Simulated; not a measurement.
Relaxing BiAu₂

Computed with DFT PBE, scalar-relativistic, plane waves, PAW.

The start is a database structure of BiAu₂, space group Fd-3m (No. 227).

The final relaxation ran on this input, with the default PAW datasets:

```yaml
crystal:
  lattice:
    - [0.0, 4.0132398486, 4.0132398486]
    - [4.0132398486, 0.0, 4.0132398486]
    - [4.0132398486, 4.0132398486, 0.0]
  atoms:
    - { symbol: Bi, position: [0.5, 0.5, 0.5] }
    - { symbol: Bi, position: [0.75, 0.75, 0.75] }
    - { symbol: Au, position: [0.125, 0.125, 0.625] }
    - { symbol: Au, position: [0.125, 0.625, 0.125] }
    - { symbol: Au, position: [0.125, 0.125, 0.125] }
    - { symbol: Au, position: [0.625, 0.125, 0.125] }
basis:
  ecutwfc: 420
kpoints:
  mp_grid: { grid: [8, 8, 8] }
hamiltonian:
  xc: pbe
scf:
  occupations: { method: gaussian, width: 0.1 }
output:
  forces: true
  stress: true
  eigenvalues: true
  write_density: true
  write_potential: true
  elf: true
  volumetric_format: npy
relax:
  adjacent_minimum: "off"
  f_tol: 0.01
  max_steps: 80
  cell: { stress_tol: 0.05 }
```

Launched as:

```bash
dft run input.yaml --threads 1 --pin off --max-ram 2560MiB --backend cpu --events-out ev --progress --plain --runs-dir out
```

It took 71 s on 1 thread of Arm Neoverse V2, with other jobs on the host, peak memory 0.51 GiB.

End of the output:

```
SCF converged after 5 iterations
Free energy (F): -77390.744783 eV
Harris-Foulkes:  -77390.744783 eV  (|F-HF|=0.00e0)
Internal energy: -77390.733953 eV  (E = F + TS)
E sigma→0 (E₀):  -77390.739368 eV
Entropy (-TS):   -0.010831 eV (-1.805 meV/atom)
Fermi energy:    16.088587 eV
--- Per-component energies (eV) ---
  E_band       = -1199.757928
  E_kinetic    = 3020.448064
  E_local      = -11313.352717  (includes V_loc(G=0)·N_el)
  E_nonlocal   = 1416.126503
  E_hartree    = 4542.211660
  E_xc         = -1215.662828
  E_vxc        = -1390.411851  (∫ρ·V_xc dr)
  E_paw        = -60151.392694  (= ΣΔE_a)
  E_vpaw       = -2016.996307  (= ΣTr[D̂ρ^β])
  E_aug_tail   = 0.004987  (compensation charges beyond the density's cutoff)
  E_ewald      = -13689.116928
  E_smearing   = -0.010831  (= −TS)
  E_closure    = 0.000000  (closes the sum)
  Σ components = -77390.744783   (vs F -77390.744783, Δ=0.00e0)
--- Forces (eV/Å), atoms counted from 1 ---
  atom   1  Bi     0.00000000     0.00000000     0.00000000
  atom   2  Bi     0.00000000     0.00000000     0.00000000
  atom   3  Au     0.00000000     0.00000000     0.00000000
  atom   4  Au     0.00000000     0.00000000     0.00000000
  atom   5  Au     0.00000000     0.00000000     0.00000000
  atom   6  Au     0.00000000     0.00000000     0.00000000
  max |Σ_I F_I| component: 3.70e-17 eV/Å
--- Stress (GPa, compression-positive) ---
       -0.005385       0.000000       0.000000
        0.000000      -0.005385       0.000000
        0.000000       0.000000      -0.005385
  P = ⅓ Tr σ = -0.0054 GPa (-0.054 kbar)
--- Relaxed structure (4 steps of the walk, 3 accepted, 1 SCFs on fresh bases) ---
  F+E_penalty+E_count = -77390.74478304 eV   max|allowed force component| = 1.480e-16 eV/Å   (the final SCF, on the basis selected at the relaxed cell)
  cell:  # Å, volume = 132.0830 Å³
    - [0.000000, 4.042087, 4.042087]
    - [4.042087, 0.000000, 4.042087]
    - [4.042087, 4.042087, 0.000000]
  atoms:
    - { symbol: Bi, position: [0.5, 0.5, 0.5] }
    - { symbol: Bi, position: [0.750000, 0.750000, 0.750000] }
    - { symbol: Au, position: [0.125, 0.125, 0.625] }
    - { symbol: Au, position: [0.125, 0.625, 0.125] }
    - { symbol: Au, position: [0.125, 0.125, 0.125] }
    - { symbol: Au, position: [0.625, 0.125, 0.125] }
```

Total energies depend on the potentials used, so only differences within one code and one set of settings carry meaning.

The result has space group Fd-3m (No. 227). Bi has 12 Au at 3.35 Å and 4 Bi at 3.50 Å; Au has 6 Au at 2.86 Å and 6 Bi at 3.35 Å.

Against the elements it lies at -0.06 eV/atom. Formation energies are uncorrected and refer to the elements' standard structures at the same level.

The k mesh leaves about 4 meV/atom of noise in metals. Spin–orbit coupling is left out.

Symmetry constrained the relaxation, so the result can be a saddle point.